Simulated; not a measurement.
Runs of the program on TiPd. Symmetry: P4/mmm, No. 123, tetragonal system. Conventional cell: a = 2.815 Å, b = 2.815 Å, c = 3.866 Å, α = 90.00°, β = 90.00°, γ = 90.00°. Pd (site symmetry 4/mmm) is surrounded by 8 Ti at 2.77 Å and 4 Pd at 2.81 Å. Around Ti (site symmetry 4/mmm) lie 8 Pd at 2.77 Å and 4 Ti at 2.81 Å. The cell comes from a database or a generator and needn't be the stable form of this composition.

```tsv
task	level	potentials or basis	spin	k mesh	cutoff (eV)	basis error allowed	pressure (GPa)	V0 of scaled cells (Å³/atom)	B0 (GPa)
band structure	PBEsol	all-electron PAW datasets made for the crystal	off	9 × 9 × 7	260	-	-4.0	-	-
band structure	r2SCAN	all-electron LAPW, scalar-relativistic	off	9 × 9 × 7	253	0.001 eV/atom	-0.2	-	-
band structure	PBEsol	all-electron LAPW, scalar-relativistic	off	7 × 7 × 5	253	0.001 eV/atom	-3.6	-	-
equation of state	PBEsol	all-electron LAPW, scalar-relativistic	off	9 × 9 × 7	-	0.0005 eV/atom	-	14.95	176
band structure	PBEsol	all-electron LAPW, non-relativistic	off	9 × 9 × 7	254	0.001 eV/atom	1.5	-	-
band structure	LDA	all-electron LAPW, scalar-relativistic	off	9 × 9 × 7	253	0.001 eV/atom	(b)	-	-
band structure	PBEsol	all-electron LAPW, scalar-relativistic	off	9 × 9 × 7	253	0.001 eV/atom	-4.0	-	-
equation of state	PBEsol	all-electron LAPW, scalar-relativistic	off	9 × 9 × 7	-	0.001 eV/atom	-	14.95	176
equation of state	LDA	all-electron LAPW, scalar-relativistic	off	9 × 9 × 7	-	0.001 eV/atom	-	14.51	(a)
band structure	PBEsol	all-electron LAPW, relativistic spinors	SOC, no magnetisation	7 × 7 × 5	255	0.001 eV/atom	-3.6	-	-
equation of state	r2SCAN	all-electron LAPW, scalar-relativistic	off	9 × 9 × 7	-	0.001 eV/atom	-	15.30	170
band structure	PBEsol	all-electron LAPW, inner shells corrected to Dirac's equation	off	9 × 9 × 7	253	0.001 eV/atom	-4.0	-	-
```

Alike in all rows: cell as given; smearing fermi-dirac 0.05 eV.

Estimate the missing entries.

(a) 191; (b) -9.1.

Caveats: the cell was scaled at fixed shape and fractional positions, which overstates the stiffness of a crystal with free parameters, most of all of layers and chains (some runs); the k mesh is thin for a metal, which can move the energy by tens of meV per atom (some runs); relativity is left out, which matters for the heavier elements (some runs).

Not every run made on this cell is shown here.

Wall times with 2 atoms in the input: PBEsol band structure (5 runs), 11 to 24 s each; LDA band structure, 20 s; r2SCAN band structure, 28 s; PBEsol band structure with spin-orbit coupling, 1.9 min; PBEsol equation of state (2 runs), 2.4 to 2.9 min each; LDA equation of state, 2.7 min; r2SCAN equation of state, 3 min. They ran on one thread of various AMD EPYC, Arm Neoverse and Intel Xeon processors. This isn't a like-for-like benchmark. The hosts were shared, and the program was a development build.
